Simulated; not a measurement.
CaF₂, DFT, PBE, all-electron LAPW, scalar-relativistic, run on 1 thread of Intel(R) Xeon(R) 6975P-C (Granite Rapids) on a shared host.

The cell is COD entry 5000222, as deposited and not checked against the literature; nothing was relaxed. The listed cell was then made from it by scaling, straining or moving an atom.

Command: `dft run input.yaml --threads 1 --pin off --max-ram 4096MiB --backend cpu --events-out ev --progress --plain --runs-dir out`

```yaml
crystal:
  lattice:
    - [0.0, 2.73125, 2.785875]
    - [2.73125, 0.0, 2.785875]
    - [2.73125, 2.73125, 0.0]
  atoms:
    - { symbol: Ca, position: [0.0, 0.0, 0.0] }
    - { symbol: F, position: [0.25, 0.25, 0.25] }
    - { symbol: F, position: [0.75, 0.75, 0.75] }
kpoints:
  mp_grid: { grid: [8, 8, 8] }
  band_path:
    path:
      - [0.0, 0.0, 0.0]
      - [0.0, 0.5, 0.5]
      - [0.25, 0.75, 0.5]
      - [0.0, 0.5, 0.0]
      - [0.0, 0.0, 0.0]
      - [0.5, 0.5, 0.0]
      - [0.3701460977, 0.6298539023, 0.0]
      - [-0.3701460977, 0.3701460977, 0.0]
      - [0.0, 0.0, 0.0]
    npoints: 5
scf:
  occupations: { method: fermi_dirac, width: 0.02 }
hamiltonian:
  xc: pbe
  pseudopotentials: { kind: all_electron, lapw: { basis_error: 0.001 } }
output:
  forces: true
  stress: true
  eigenvalues: true
```

How large is the problem that the program sets up?

59 irreducible k-points, 371 plane waves at Γ, 20 bands.

About how long does it take, and how much memory does it use?

7.8 s of wall time for 8 SCF iterations, with a peak of 0.39 GiB. Times on shared machines scatter by tens of per cent.
